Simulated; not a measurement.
## LiPdH: how the axes shrink under pressure

LiPdH, P4/mmm, a = 2.795 Å, c = 3.972 Å. The structure is a Materials Project entry; whether it is the stable form wasn't checked. The program: PBE, PAW, 420 eV, Γ-centred 16×16×12 mesh on 3 atoms, Gaussian smearing 0.10 eV; no spin polarisation. Cell and atoms are relaxed at each pressure, and no other structure is tried, so the rows at high pressure may lie past a change of phase. y = 100 ln(c/c0) with c0 = 3.9716 Å, so nearly a change in per cent. The pressures are the targets, met within 0.03 GPa.

| P (GPa) | y | 100 ln(a/a0) |
| --- | --- | --- |
| -1.0 | 0.91 | 0.25 |
| 0.0 | 0.00 | 0.00 |
| 1.0 | ? | ? |
| 4.0 | -3.39 | -0.81 |
| 12.0 | -8.74 | -2.09 |
| 25.0 | -14.67 | -3.70 |
| 50.0 | -22.36 | -5.87 |
| 90.0 | -29.60 | -8.42 |

Q: Fit y = c1 P + c2 P² to the other rows, give the linear compressibility along c, and predict the missing y.

A: Least squares on the rows shown. y = −0.65629 P + 0.0036772 P². The linear compressibility along c is −c1/100 = 6.56 per TPa, against 1.61 along a from the same fit to the last column (its missing entry is -0.24): the crystal is softer along c at low pressure. The runs next to zero pressure give 8.78 and 2.42, so a parabola over the whole range misstates the start. With a term in P³ added, the coefficient of P becomes -0.8197, 25 % more, which shows how far this figure hangs on the form. At P = 1.0 the fit asked for gives -0.65. The run gave -0.88, so the fit is 0.23 too high, within the rms miss on the fitted rows (0.88): the form describes this series only roughly. The parabola turns at P = 89.2, between the two outer rows, which can neither show nor exclude a turn there.

The mesh isn't the same in all rows (16×16×12, 16×16×14).

Cost: 8 of the runs behind this (inputs of 3 atoms) took 27 to 45 s of wall time each (median 30 s), on one thread (processor not recorded). Of these: PBE cell relaxation, 45 s. Launch command of the longest: `dft run input.yaml --threads 1 --pin off --max-ram 1331MiB --backend cpu --events-out ev --progress --plain --runs-dir out`. The program was a development build.
